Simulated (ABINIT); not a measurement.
A run of ABINIT 10.8.3 (patched build):

Contents of run.abi:

```
# Pseudopotentials
pp_dirpath "./"
pseudos "Zr.LDA_PW-JTH.xml, S.LDA_PW-JTH.xml"

# Structure
acell 3*1.0 Angstrom
rprim
     5.1784842734     0.0000000000     0.0000000000
     0.0000000000     3.6516246600     0.0000000000
    -1.1882176588     0.0000000000     9.1208161970
ntypat 2
znucl 40 16
natom 8
typat 1 1 2 2 2 2 2 2
xred
     0.7152415500     0.2500000000     0.3482132700
     0.2847584500     0.7500000000     0.6517867300
     0.4766156600     0.7500000000     0.1761873800
     0.5233843400     0.2500000000     0.8238126200
     0.7621364200     0.7500000000     0.5527937500
     0.2378635800     0.2500000000     0.4472062500
     0.1257356200     0.2500000000     0.8240944100
     0.8742643800     0.7500000000     0.1759055900
chkprim 0
chksymtnons 0
tolsym 1.0e-6

# Plane-wave basis
ecut 20.0
pawecutdg 40.0

# k points
kptopt 1
ngkpt 6 9 4
nshiftk 1
shiftk 0.0 0.0 0.0

# Exchange and correlation
ixc 7

# Bands and occupations
nband 36
occopt 3
tsmear 0.00183747

# SCF cycle
nstep 100
tolvrs 1.0e-9

# Output
iomode 3
prtwf 0
prteig 0
prtebands 0
prtden 1
prtvha 1
prtvclmb 1
prtpot 1
```

Potentials or basis: JTH PAW LDA v2.0.

Launch:

```bash
$ abinit run.abi > log 2>&1
```

Hardware: 1 thread of Intel(R) Xeon(R) Processor @ 2.70GHz (shared host).

Task: How long does it take, and how much memory?

Result: It took 17 min on 1 thread of Intel(R) Xeon(R) Processor @ 2.70GHz, with other jobs on the host, peak memory 0.42 GiB. Counts: scf iterations 14, mpi ranks 1, k points 70, bands 36, plane waves 4994.
